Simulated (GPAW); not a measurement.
## GaP in GPAW: the effect of dispersion

The system is GaP.

```
Ga P
1.0
     0.00000    2.72525    2.72525
     2.72525    0.00000    2.72525
     2.72525    2.72525    0.00000
Ga P
1 1
Direct
  0.00000 0.00000 0.00000
  0.75000 0.75000 0.75000
```

Alike in all runs:

| Property | Result |
| --- | --- |
| Program | GPAW 26.7.0 |
| Task | relaxation of cell and atoms |
| Functional | PBEsol |
| Potentials or basis | PAW data sets generated in the run's folder for this functional |
| Cutoff | 600 eV |
| Basis | pw |
| k mesh | 8 × 8 × 8 |
| Occupations | fermi-dirac, width 0.05 eV |
| Spin | no spin polarisation |

Each run relaxes the cell or the atoms first.

```csv
dispersion,relaxed volume (Å³/atom),gap on the mesh (eV)
none,?,?
D3,20.24,1.53
D3(BJ),20.09,1.51
D3(BJ)-ATM,20.15,1.52
D4,20.23,1.53
```

Task: What does the run with dispersion none give?

Result: Relaxed volume 20.58 Å³/atom; gap on the mesh 1.56 eV.

Caveats: the data sets keep Ga 3d, Li 1s and Be 1s frozen, and some such compounds lay over 1.5 % in volume off other programs; the real-space grid changes only in steps as the cell moves; the relaxation stopped at its first step, so nothing moved (some runs).

A k mesh can miss the band edges.

Run times: 5 timed runs behind this (inputs of 2 atoms) took 7.7 to 22 s of wall time each (median 17 s), on one thread of Intel Xeon 6975P-C (Granite Rapids). Of these: PBEsol+D3 cell relaxation, 7.7 s; PBEsol cell relaxation, 17 s; PBEsol+D3(BJ) cell relaxation, 17 s; PBEsol+D4 cell relaxation, 22 s. This isn't a like-for-like benchmark. The hosts were shared with other jobs, which can slow a run.
